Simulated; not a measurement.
# SrHg: pressure and energy less free atoms against volume scale

Results calculated with an electronic-structure code, not measured. Periodic Kohn-Sham DFT of a crystal at fixed atoms, scaled to volume_scale times the given cell; pressure positive in compression, energy less spherical unpolarised free atoms, largest_vzz the field gradient of largest size among the nuclei.

The cell before it is scaled or strained (space group Pm-3m, No. 221):
```
cell vectors (Å)
   3.9550     0.0000     0.0000
   0.0000     3.9550     0.0000
   0.0000     0.0000     3.9550
atoms (fractions of the cell vectors)
Sr  0.50000  0.50000  0.50000
Hg  0.00000  0.00000  0.00000
```

Settings of every row: method all-electron LAPW; functional PBEsol; relativity scalar; k mesh 8x8x8; filling fermi-dirac; smearing width 0.08 eV; basis error target 1 meV/atom; nucleus gaussian.

Atom start moment: 0 on all atoms.

Limits: no spin-orbit coupling on heavy atoms.

| row | volume scale | V (Å³/atom) | pressure (GPa) | energy less free atoms (eV/atom) |
| --- | --- | --- | --- | --- |
| 1 | 0.94 | 29.076 | 1.165 | -1.7675 |
| 2 | 0.96 | 29.695 | 0.378 | -1.7704 |
| 3 | 0.98 | 30.313 | -0.316 | -1.7705 |
| 4 | 0.99 | 30.623 | -0.633 | -1.7696 |
| 5 | 1 | 30.932 | -0.93 | -1.7681 |
| 6 | 1.01 | 31.241 | -1.21 | -1.766 |
| 7 | 1.02 | 31.551 | -1.472 | -1.7634 |
| 8 | 1.04 | 32.169 | -1.95 | -1.7568 |
| 9 | 1.06 | 32.788 | ? | ? |

Question: what pressure and energy less free atoms should row 9 give?

Worked fit of pressure. Take u = (V_r/V)^(2/3) − 1 with V_r = 30.777 Å³ an atom, which is twice the finite (Eulerian) strain; such expansions in the strain, on which the Birch-Murnaghan equation of state is built, carry the rest volume and the bulk modulus. The shown rows have u = 0.03863, 0.02415, 0.01018, 0.00335, -0.00334, -0.00993, -0.01642, -0.02906. Least squares give pressure = −0.7836 + 44.37 × u + 150.55 × u² + 171 × u³ GPa; a parabola predicts inner rows, each left out in turn, worse (root mean square 0.0017 against 0.00043 GPa). All shown rows lie on it to the printed digit. The pressure vanishes at u = 0.0167, or V = 30.02 Å³ an atom, and there the bulk modulus at fixed shape and fractions is B = −V dP/dV = (2/3)(1 + u) dP/du = 33.6 GPa. The withheld row has u = -0.04132, so the fit gives −0.7836 + 44.37 × (-0.04132) + 150.55 × (-0.04132)² + 171 × (-0.04132)³ = -2.372 GPa.

The calculation gave -2.372 GPa. The fit meets it to the printed digit. This row lies beyond the range of the fit.

Worked fit of energy less free atoms. Take u = (V_r/V)^(2/3) − 1 with V_r = 30.777 Å³ an atom, which is twice the finite (Eulerian) strain; such expansions in the strain, on which the Birch-Murnaghan equation of state is built, carry the rest volume and the bulk modulus. The shown rows have u = 0.03863, 0.02415, 0.01018, 0.00335, -0.00334, -0.00993, -0.01642, -0.02906. Least squares give energy less free atoms = −1.76891 − 0.223 × u + 6.706 × u² eV/atom; a straight line predicts inner rows, each left out in turn, worse (root mean square 0.0023 against 3.2e-05 eV/atom). All shown rows lie on it to the printed digit. Its lowest point lies at u = 0.0166, or V = 30.03 Å³ an atom, and the curvature there gives the bulk modulus at fixed shape and fractions, B = (4/9)(1 + u)² E″(u)/V = 32.9 GPa. The withheld row has u = -0.04132, so the fit gives −1.76891 − 0.223 × (-0.04132) + 6.706 × (-0.04132)² = -1.7482 eV/atom.

The calculation gave -1.7484 eV/atom. The fit lies 0.0002 eV/atom (0.9 % of the column's range) above it; its largest miss of a shown row is 0.0000 eV/atom. This row lies beyond the range of the fit.

Time and hardware: 9 timed runs behind this (inputs of 2 atoms) took 14 to 27 s of wall time each (median 15 s), on one thread of Arm Neoverse V2. Launch command: `dft run input.yaml --threads 1 --pin off --max-ram 3072MiB --backend cpu --events-out ev --progress --plain --runs-dir out`. The hosts were shared, and the program was a development build.
